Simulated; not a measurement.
## CoCu₂GeS₄: which magnetic order is lowest?

```yaml
crystal:
  lattice:
    - [-5.29570, 5.29570, 10.47090]
    - [2.64785, -2.64785, 5.23545]
    - [2.64785, 2.64785, -5.23545]
  atoms:
    - { symbol: Co, position: [0.00000, 0.00000, 0.00000] }
    - { symbol: Cu, position: [0.37500, 0.25000, 0.50000] }
    - { symbol: Cu, position: [0.12500, 0.75000, 0.50000] }
    - { symbol: Ge, position: [0.25000, 0.50000, 0.00000] }
    - { symbol: S, position: [0.19350, 0.38700, 0.51000] }
    - { symbol: S, position: [0.30650, 0.12300, 0.00000] }
    - { symbol: S, position: [0.43850, 0.87700, 0.49000] }
    - { symbol: S, position: [0.06150, 0.61300, 0.00000] }
    - { symbol: Co, position: [0.50000, 0.00000, 0.00000] }
    - { symbol: Cu, position: [0.87500, 0.25000, 0.50000] }
    - { symbol: Cu, position: [0.62500, 0.75000, 0.50000] }
    - { symbol: Ge, position: [0.75000, 0.50000, 0.00000] }
    - { symbol: S, position: [0.69350, 0.38700, 0.51000] }
    - { symbol: S, position: [0.80650, 0.12300, 0.00000] }
    - { symbol: S, position: [0.93850, 0.87700, 0.49000] }
    - { symbol: S, position: [0.56150, 0.61300, 0.00000] }
```

All energies were calculated with an electronic-structure code (PBE with U_eff = 3.3 eV on Co d (all-electron-ortho-atomic projectors); 420 eV; 3×6×6 Γ-centred mesh; fermi-dirac occupations of width 0.050 eV). The atoms are fixed and numbered as listed; spin is collinear, without spin-orbit coupling.

Different starts of the self-consistent cycle ended in different solutions. Their moments in μB:

| state | Co1 | Co9 | other atoms together | size of the net moment a cell |
| --- | --- | --- | --- | --- |
| A | 2.36 | -2.36 | 0.00 | 0.00 |
| B | 0.00 | 0.00 | 0.00 | 0.00 |
| C | 2.38 | 2.38 | 0.65 | 6.00 |

Site moments are taken in small spheres that don't touch (radius about 0.4 of the atom's shortest bond), so those of the magnetic atoms read low, and they needn't add up to the net moment. State B was run without spin polarisation.

**Question.** Which state has the lowest energy at zero smearing, and how far up are the others?

**Answer.** State A (antiparallel, compensated) is lowest; C (parallel moments) lies 2.3 meV above it, B (without moments) lies 254 meV above it, all counted an atom of the cell.

**Question.** What do states C and A say about the exchange?

**Answer.** Between C and A the moments keep their size (2.38 against 2.36 μB in the mean), so the difference mostly measures the exchange between the flipped sites: the antiparallel order gains 18 meV for each Co atom. The nearest flipped pair stands 5.30 Å apart. No flipped pair shares an anion, so the coupling runs over more than one atom.

**Question.** How much does the cell gain by forming moments?

**Answer.** 254 meV an atom of the cell, or 2035 meV for each Co atom, against state B, which has none. A run without spin would miss this and give wrong energies and forces. That state isn't the paramagnet, which keeps its moments, so this is no ordering energy, and a U raises it further by its penalty on part-filled orbitals.

The cell is that of a Crystallography Open Database entry, unchanged but doubled along one cell vector so that moments can oppose.

Caveats: only orders that fit this cell and collinear spins were tried, so the true order may need a larger cell or canted moments; atoms and cell are not relaxed, and each state would relax in its own way; the U is a value in common use, not computed for this crystal; the k mesh is coarse, so differences of a few meV are uncertain where a state is a metal; one start a pattern, so a lower state of the same pattern may exist; the atoms stand off equilibrium, with forces up to 0.6 eV/Å.
